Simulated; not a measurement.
# TiS: the change of energy less free atoms and pressure with volume per atom

Periodic Kohn-Sham DFT of a crystal at fixed atoms; pressure and stress are positive in compression; the energy is the free energy less that of spherical unpolarised free atoms; site moments are those in the method's own spheres, positive along +z. The results are calculated, by an electronic-structure code.

Cell of the first row (space group P-6m2, No. 187):
```
cell vectors (Å)
   3.2010     0.0000     0.0000
  -1.6005     2.7722     0.0000
   0.0000     0.0000     3.1519
atoms (fractions of the cell vectors)
Ti  0.66667  0.33333  0.00000
S   0.00000  0.00000  0.50000
```

Settings of every row: method all-electron LAPW; functional PBEsol; relativity scalar; k mesh 13x13x11; filling fermi-dirac; smearing width 0.05 eV; basis error target 0.25 meV/atom; nucleus gaussian.

Atom start moment: 0 on all atoms.

Limits: the cell comes from a prototype or a list of computed structures and needn't be the stable phase.

```csv
row,volume per atom (Å³),energy less free atoms (eV/atom),pressure (GPa)
1,13.985,-7.4279,3.952
2,14.572,-7.4298,-2.685
3,14.87,-7.4221,-5.526
4,15.167,-7.4094,-8.065
5,15.762,?,?
```

Question: what energy less free atoms and pressure should row 5 give?

Worked fit of energy less free atoms. Take u = (V_r/V)^(2/3) − 1 with V_r = 14.721 Å³ an atom, which is twice the finite (Eulerian) strain; such expansions in the strain, on which the Birch-Murnaghan equation of state is built, carry the rest volume and the bulk modulus. The shown rows have u = 0.03478, 0.00681, -0.00669, -0.0197. Least squares give energy less free atoms = −7.42662 − 0.5714 × u + 15.366 × u² eV/atom; a straight line predicts inner rows, each left out in turn, worse (root mean square 0.007 against 1.4e-05 eV/atom). All shown rows lie on it to the printed digit. Its lowest point lies at u = 0.0186, or V = 14.32 Å³ an atom, and the curvature there gives the bulk modulus at fixed shape and fractions, B = (4/9)(1 + u)² E″(u)/V = 159 GPa. Letting shape and atoms relax would as a rule lower it, by much in layered, chain or molecular crystals. The withheld row has u = -0.04453, so the fit gives −7.42662 − 0.5714 × (-0.04453) + 15.366 × (-0.04453)² = -7.3707 eV/atom.

The calculation gave -7.3712 eV/atom. The fit lies 0.0005 eV/atom (0.85 % of the column's range) above it; its largest miss of a shown row is 0.0000 eV/atom. This row lies beyond the range of the fit.

Worked fit of pressure. Take u = (V_r/V)^(2/3) − 1 with V_r = 14.721 Å³ an atom, which is twice the finite (Eulerian) strain; such expansions in the strain, on which the Birch-Murnaghan equation of state is built, carry the rest volume and the bulk modulus. The shown rows have u = 0.03478, 0.00681, -0.00669, -0.0197. Least squares give pressure = −4.1475 + 211.084 × u + 626.06 × u² GPa; a straight line predicts inner rows, each left out in turn, worse (root mean square 0.29 against 0.011 GPa). The rows lie off it by 0.001, -0.004, 0.006, -0.002 (root mean square 0.0038 GPa). The pressure vanishes at u = 0.0186, or V = 14.32 Å³ an atom, and there the bulk modulus at fixed shape and fractions is B = −V dP/dV = (2/3)(1 + u) dP/du = 159 GPa. Letting shape and atoms relax would as a rule lower it, by much in layered, chain or molecular crystals. The withheld row has u = -0.04453, so the fit gives −4.1475 + 211.084 × (-0.04453) + 626.06 × (-0.04453)² = -12.306 GPa.

The calculation gave -12.357 GPa. The fit lies 0.051 GPa (0.31 % of the column's range) above it; its largest miss of a shown row is 0.006 GPa. This row lies beyond the range of the fit.

Timing: 5 timed runs behind this (inputs of 2 atoms) took 20 to 27 s of wall time each (median 20 s), on one thread of Intel Xeon Platinum 8488C (Sapphire Rapids). Launch command: `dft run input.yaml --threads 1 --pin off --max-ram 2048MiB --backend cpu --events-out ev --progress --plain --runs-dir out`. The hosts were shared, so the times are rough. The program was a development build.
